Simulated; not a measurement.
Runs of the program on TiSi. The structure is orthorhombic, space group Cmmm (No. 65). The conventional cell has a = 3.632 Å, b = 4.235 Å, c = 3.804 Å, α = 90.00°, β = 90.00°, γ = 90.00°. Ti (site symmetry mmm) is surrounded by 8 Si at 2.63 to 2.85 Å and 4 Ti at 2.79 Å. Si (site symmetry mmm) is surrounded by 8 Ti at 2.63 to 2.85 Å and 4 Si at 2.79 Å. The cell comes from a database or a generator and needn't be the stable form of this composition.

```csv
task,level,cutoff (eV),pressure (GPa),V0 of scaled cells (Å³/atom),B0 (GPa)
band structure,LDA,239,-7.8,-,-
equation of state,r2SCAN,-,-,(c),(a)
equation of state,PBEsol,-,-,(b),147
band structure,PBEsol,239,-4.3,-,-
equation of state,LDA,-,-,13.82,154
```

Alike in all rows: potentials or basis all-electron LAPW, scalar-relativistic; no spin polarisation; cell as given; k mesh 10 × 10 × 7; smearing fermi-dirac 0.05 eV; basis error allowed 0.001 eV/atom.

Question: Fill in the values left out.

Answer: (a) 143; (b) 14.18; (c) 14.44.

Caveats: the cell was scaled at fixed shape and fractional positions, which overstates the stiffness of a crystal with free parameters, most of all of layers and chains (some runs).

Runs at the PBE level aren't shown here.

Wall-clock times with 2 atoms in the input: PBEsol band structure, 12 s; LDA band structure, 12 s; LDA equation of state, 76 s; PBEsol equation of state, 81 s; r2SCAN equation of state, 1.8 min. They ran on one thread of Intel Xeon Platinum 8488C (Sapphire Rapids). The times give a sense of scale, and aren't a controlled comparison. The hosts were shared with other jobs. The program was a development build.
